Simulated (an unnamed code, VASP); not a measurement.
# One calculation of SnS, two programs

INCAR

```
SYSTEM = SnS
  PREC = Accurate
  ENCUT = 600
  EDIFF = 1E-6
  ISMEAR = 0
  SIGMA = 0.02
  LREAL = .FALSE.
  LASPH = .TRUE.
  NELM = 100
  ALGO = Normal
  ISIF = 3
  LWAVE = .FALSE.
  LCHARG = .FALSE.
  GGA = PS
  IBRION = 2
  NSW = 70
  EDIFFG = -0.005
```

File KPOINTS:

```
regular mesh
0
G
  8 8 8
  0 0 0
```

Contents of POSCAR:

```
SnS
1.0
    0.0000000000      2.8841323413      2.8841323413
    2.8841323413      0.0000000000      2.8841323413
    2.8841323413      2.8841323413      0.0000000000
Sn S
1 1
Direct
    0.5000000000      0.5000000000      0.5000000000
    0.0000000000      0.0000000000      0.0000000000
```

Input for the unnamed code:

```yaml
crystal:
  lattice:
    - [0.0, 2.8841323413, 2.8841323413]
    - [2.8841323413, 0.0, 2.8841323413]
    - [2.8841323413, 2.8841323413, 0.0]
  atoms:
    - { symbol: Sn, position: [0.5, 0.5, 0.5] }
    - { symbol: S, position: [0.0, 0.0, 0.0] }
basis:
  ecutwfc: 420
kpoints:
  mp_grid: { grid: [8, 8, 8] }
hamiltonian:
  xc: pbesol
scf:
  occupations: { method: gaussian, width: 0.02 }
output:
  forces: true
  stress: true
  eigenvalues: true
  write_density: true
  write_potential: true
  elf: true
  volumetric_format: npy
relax:
  adjacent_minimum: "off"
  f_tol: 0.005
  max_steps: 50
  cell: { stress_tol: 0.05 }
```

Alike in both runs: task relaxation of cell and atoms; functional PBEsol; k mesh 8 × 8 × 8; occupations gaussian, width 0.02 eV; no spin polarisation.

```csv
,VASP,unnamed code
version,VASP 6.6.1,unnamed code
potentials or method,"VASP PAW PBE potentials, release 64 (Sn_d, S)","scalar-relativistic, plane waves, PAW"
plane-wave cutoff (eV),600,420
valence electrons in the cell,20,20
```

The unnamed code gave:

```
gap on the k mesh at the Fermi level, each at its own relaxed structure (eV) : 0.70
relaxed volume (Å³/atom)                                                     : 23.64
relaxed cell length with the largest relative difference (Å)                 : 4.059
energy change over the relaxation (meV/atom)                                 : -1
```

Problem. Which values does VASP return?

Solution. gap on the k mesh at the Fermi level, each at its own relaxed structure (eV): 0.70; relaxed volume (Å³/atom): 23.65; relaxed cell length with the largest relative difference (Å): 4.059; energy change over the relaxation (meV/atom): -1.

Caveats: the PAW data sets were made with another functional, which shifts forces and pressure a little (VASP); spin-orbit coupling is left out, which moves the levels of the heavy elements. A k mesh can miss the band edges.

Run times:

|  | unnamed code | VASP |
| --- | --- | --- |
| wall time | 5.9 s | not given |
| run on | 1 thread | 1 core |
| processor | Arm Neoverse V1 | Intel Xeon Platinum 8488C (Sapphire Rapids) |
| launch command | `dft run input.yaml --threads 1 --pin off --max-ram 2560MiB --backend cpu --events-out ev --progress --plain --runs-dir out` | `mpirun -np 1 vasp_std > vasp.out` |

Each run was timed once on a host shared with other jobs, which can slow it. The unnamed code's time covers its whole relaxation, of 4 steps. The unnamed code was a development build. These times show the scale of the cost.
